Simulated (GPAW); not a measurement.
## AlN in GPAW: the effect of dispersion

The system is AlN.

```
Al N
1.0
     0.00000    2.18399    2.18399
     2.18399    0.00000    2.18399
     2.18399    2.18399    0.00000
Al N
1 1
Cartesian
  0.0000 0.0000 0.0000
  1.0920 1.0920 1.0920
```

Measurements of this composition are mostly on another form, of space group No. 186.

Alike in all runs:

- Program: GPAW 26.7.0
- Task: relaxation of cell and atoms
- Functional: PBEsol
- Potentials or basis: PAW data sets generated in the run's folder for this functional
- Cutoff: 800 eV
- Basis: pw
- k mesh: 10 × 10 × 10
- Occupations: fermi-dirac, width 0.05 eV
- Spin: no spin polarisation

Each run relaxes the cell or the atoms first.

| dispersion | relaxed volume (Å³/atom) |
| --- | --- |
| none | ? |
| D3 | 10.42 |
| D3(BJ) | 10.35 |
| D3(BJ)-ATM | 10.38 |
| D4 | 10.41 |

Task: What does the run with dispersion none give?

Result: Relaxed volume 10.53 Å³/atom.

Caveats: the real-space grid changes only in steps as the cell moves; the relaxation stopped at its first step, so nothing moved (some runs).

Timing: 5 timed runs behind this (inputs of 2 atoms) needed 14 to 44 s of wall time each (median 32 s), on one thread of Arm Neoverse V2. Of these: PBEsol+D3 cell relaxation, 14 s; PBEsol+D4 cell relaxation, 44 s. Each time covers all that its run computed. The hosts were shared with other jobs, which can slow a run.
